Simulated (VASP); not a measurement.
The system is Si2N2O.

```
CELL_PARAMETERS angstrom
4.46402 -2.75968 0.00000
4.46402 2.75968 0.00000
0.00000 0.00000 4.86697
ATOMIC_POSITIONS crystal
Si 0.02609 0.32746 0.27102
Si 0.97391 0.67254 0.77102
Si 0.32746 0.02609 0.77102
Si 0.67254 0.97391 0.27102
N 0.09449 0.34251 0.61604
N 0.90551 0.65749 0.11604
N 0.34251 0.09449 0.11604
N 0.65749 0.90551 0.61604
O 0.78909 0.21091 0.21860
O 0.21091 0.78909 0.71860
```

The cell comes from a database or a generator and needn't be the stable form of this composition.

Base run:

```yaml
Program: VASP 6.6.1
Functional: r2SCAN
Potentials_or_basis: VASP PAW PBE potentials, release 64 (Si, N, O)
Cutoff: 520 eV
k_mesh: 4 × 4 × 4
Occupations: gaussian, width 0.02 eV
Spin: no spin polarisation
```

Its results: band gap on the k mesh 5.56 eV, direct.

The run is repeated on the same cell with these changes: functional from r2SCAN to TB-mBJ. What comes out?

Band gap on the k mesh 6.78 eV, direct.

Wall times with 10 atoms in the input: TB-mBJ band structure, 8.5 min; r2SCAN band structure, 17 min. They ran on one MPI rank of AMD EPYC 9R45 (Zen 5). Launch command: `mpirun -np 1 vasp_std > vasp.out`. Each time covers all that its run computed. The hosts were shared with other jobs.
